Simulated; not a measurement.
# MgGa$_{15}$N$_{16}$: course of a relaxation

All numbers below come from DFT PBE, scalar-relativistic, plane waves, PAW. Run with 420 eV cutoff, 2×2×2 k-mesh, shifted by half a step, Gaussian smearing of 0.01 eV, no spin polarisation.

What was changed: Mg on a Ga site (Wyckoff letter a), charge -1, atoms relaxed at the host's cell.

In a supercell of 32 atoms the defect feels its periodic images.

Spin polarisation was left out.

Command:

```bash
dft run input.yaml --threads 4 --pin off --max-ram 8192MiB --backend cpu --events-out ev --progress --plain --runs-dir out
```

Input:

```yaml
crystal:
  lattice:
    - [-4.5484770027, -4.5484770027, 4.5484770027]
    - [4.5484770027, -4.5484770027, -4.5484770027]
    - [4.5484770027, 4.5484770027, 4.5484770027]
  atoms:
    - { symbol: Mg, position: [0.2553344474, 0.5055005396, 0.2552841381] }
    - { symbol: Ga, position: [0.0010187937, 0.5010192459, 0.5015866832] }
    - { symbol: Ga, position: [0.5014649879, 0.2515991871, 0.2505707038] }
    - { symbol: Ga, position: [0.2504152053, 0.2515958076, 0.5016330563] }
    - { symbol: Ga, position: [-0.0007754943, 0.2498701625, 0.7499235414] }
    - { symbol: Ga, position: [0.7503811281, 0.5009671497, 0.7505382304] }
    - { symbol: Ga, position: [0.5013757205, 0.5009195831, 0.0011943528] }
    - { symbol: Ga, position: [0.0009114755, 0.7520692916, 0.2505784562] }
    - { symbol: Ga, position: [0.7503397781, 0.000961074, 0.250540395] }
    - { symbol: Ga, position: [0.499817379, 0.0013750634, 0.4999598651] }
    - { symbol: Ga, position: [0.2502883398, 0.0009216929, 0.7504606638] }
    - { symbol: Ga, position: [-0.0006486616, 0.0004765275, -0.0004276515] }
    - { symbol: Ga, position: [0.7497782816, 0.2498465887, -0.0005689895] }
    - { symbol: Ga, position: [0.7508144755, 0.7503175406, 0.4999219185] }
    - { symbol: Ga, position: [0.499710235, 0.7502509152, 0.7509722716] }
    - { symbol: Ga, position: [0.2503110775, 0.7520144762, 0.0010625912] }
    - { symbol: "N", position: [0.2488933219, 0.762663609, 0.2488628706] }
    - { symbol: "N", position: [0.0020823671, 0.7515155018, 0.5010437031] }
    - { symbol: "N", position: [0.5071208587, 0.496091683, 0.2441283366] }
    - { symbol: "N", position: [0.2521395411, 0.5032147977, 0.5132302049] }
    - { symbol: "N", position: [-0.0002014117, 0.5009738471, 0.7516904749] }
    - { symbol: "N", position: [0.7491185555, 0.7492215203, 0.7493041778] }
    - { symbol: "N", position: [0.5008781403, 0.7515302735, 0.0022907912] }
    - { symbol: "N", position: [-0.0001703291, 0.0022385514, 0.2505578094] }
    - { symbol: "N", position: [0.7515821647, 0.2504247033, 0.2505102252] }
    - { symbol: "N", position: [0.5008704945, 0.2526624602, 0.5010508271] }
    - { symbol: "N", position: [0.2503301392, 0.2504290724, 0.7517463029] }
    - { symbol: "N", position: [-0.0091797475, 0.2462434826, -0.0045122833] }
    - { symbol: "N", position: [0.7515253207, 0.5009946844, -2.66011e-05] }
    - { symbol: "N", position: [0.7490732859, -0.0003309506, 0.4987071711] }
    - { symbol: "N", position: [0.4985227894, -0.0003194071, 0.7492690501] }
    - { symbol: "N", position: [0.2503994556, 0.0022401628, 1.55104e-05] }
  host:
    lattice:
      - [0.0, 2.2742385013, 2.2742385013]
      - [2.2742385013, 0.0, 2.2742385013]
      - [2.2742385013, 2.2742385013, 0.0]
    atoms:
      - { symbol: Ga, position: [0.0, 0.0, 0.0] }
      - { symbol: "N", position: [0.25, 0.25, 0.25] }
total_charge: -1
basis:
  ecutwfc: 420
  xc_grid: 2
kpoints:
  mp_grid: { grid: [2, 2, 2], shift: [0.5, 0.5, 0.5] }
hamiltonian:
  xc: pbe
scf:
  occupations: { method: gaussian, width: 0.01 }
output:
  forces: true
  stress: false
  eigenvalues: true
  charged_corrections:
    defect_position: [0.25, 0.5, 0.25]
    epsilon: [[10.9987, 0.0, 0.0], [0.0, 10.9987, 0.0], [0.0, 0.0, 10.9987]]
relax:
  adjacent_minimum: "off"
  f_tol: 0.025
  max_steps: 45
```

F is the free energy.

Steps:

| step | F − F(1) (eV) | largest force component (eV/Å) |
| --- | --- | --- |
| 1 | 0.0000 | 0.659 |
| 2 | -0.0502 | 0.292 |
| 3 | -0.0645 | 0.007 |
| 4 | -0.0645 | 0.007 |

Relaxed structure:

```xyz
32
Lattice="-4.5485 -4.5485 4.5485 4.5485 -4.5485 -4.5485 4.5485 4.5485 4.5485" Properties=species:S:1:pos:R:3 pbc="T T T"
Mg    2.2809   -2.2788   -0.0003
Ga    4.5520   -0.0077    0.0171
Ga    0.0098   -2.2965    2.2704
Ga    2.2987   -0.0077    2.2704
Ga    4.5583    2.2874    2.2768
Ga    2.2809   -2.2788    4.5478
Ga    0.0098   -4.5498    0.0171
Ga    4.5520   -2.2965   -2.2718
Ga   -2.2675   -2.2787    4.5478
Ga    0.0036   -0.0015    4.5300
Ga    2.2809    2.2697    4.5478
Ga    0.0098   -0.0077   -0.0184
Ga   -2.2853   -4.5561    2.2767
Ga    2.2631   -4.5498    2.2704
Ga    4.5520   -2.2610    2.2705
Ga    2.2987   -4.5499   -2.2718
N     3.4621   -3.4600   -1.1819
N     5.6909   -1.1495   -1.1300
N     1.1000   -3.4597    1.1802
N     3.4619   -1.0978    1.1803
N     5.7001    1.1404    1.1378
N     3.4102   -3.4080    3.4093
N     1.1517   -5.6887   -1.1300
N     1.1517    1.1312    1.1285
N    -1.1382   -3.4172    3.4184
N     1.1517   -1.1496    3.4092
N     3.4194    1.1404    3.4184
N     1.1000   -1.0977   -1.1817
N    -1.1382   -5.6979    1.1377
N    -1.1383   -1.1403    5.6770
N     1.1425    1.1405    5.6770
N    -1.1291   -1.1495    1.1285
```

The run converged. It took 39 s on 4 threads of Intel(R) Xeon(R) Processor @ 2.70GHz (shared host), peak memory 1.5 GiB.